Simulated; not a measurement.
Crystal: SnPt.

```
Pt Sn
1.0
     4.10140    0.00000    0.00000
    -2.05070    3.55192    0.00000
     0.00000    0.00000    5.44050
Pt Sn
2 2
Direct
  0.00000 0.00000 0.50000
  0.00000 0.00000 0.00000
  0.66667 0.33333 0.75000
  0.33333 0.66667 0.25000
```

```yaml
Program: an electronic-structure code
Task: relaxation of cell and atoms
Functional: BLYP
Potentials_or_basis: built-in PAW
Cutoff: "420 eV (not typed: the program's choice for these potentials)"
k_mesh: 8 × 8 × 5
Occupations: fermi-dirac, width 0.05 eV
Spin: no spin polarisation
```

At the start: volume 19.81 Å³/atom.

**Question.** Where does the relaxation end?

**Answer.** It ends after 6 steps and the volume is 22.24 Å³/atom (+12.3 %); space group P6_3/mmc (No. 194, to 0.05 Å).

The path:
| step | energy change (eV) | largest force (eV/Å) | volume (Å³) |
| --- | --- | --- | --- |
| 1 | 0.0000 | 0.0000 | 79.26 |
| 2 | -0.4009 | 0.0000 | 90.97 |
| 3 | -0.4174 | 0.0000 | 89.48 |
| 4 | -0.4186 | 0.0000 | 88.93 |
| 5 | -0.4186 | 0.0000 | 88.97 |
| 6 | -0.4227 | 0.0000 | 88.97 |

Final structure:
```
CELL_PARAMETERS angstrom
4.27274 0.00000 0.00000
-2.13637 3.70031 0.00000
0.00000 0.00000 5.62736
ATOMIC_POSITIONS crystal
Pt 0.00000 0.00000 0.50000
Pt 0.00000 0.00000 0.00000
Sn 0.66667 0.33333 0.75000
Sn 0.33333 0.66667 0.25000
```

Caveat: the plane-wave basis is chosen anew once the cell has moved, so the energies of steps on either side of that aren't comparable; the volume moved by +12 % from the deposited cell, more than functionals usually miss; the PAW data sets come from PBE, with cores solved anew for the run's functional, which leaves a small shift of forces and pressure.

Cost: a run of the BLYP cell relaxation behind this (4 atoms in its input) took 22 s (wall time) on one thread of Intel Xeon at 2.3 GHz, with a peak memory of 0.44 GiB. Command: `dft run input.yaml --threads 1 --pin off --max-ram 3584MiB --backend cpu --events-out ev --progress --plain --runs-dir out`. The host was shared, so the time is rough. The program was a development build.
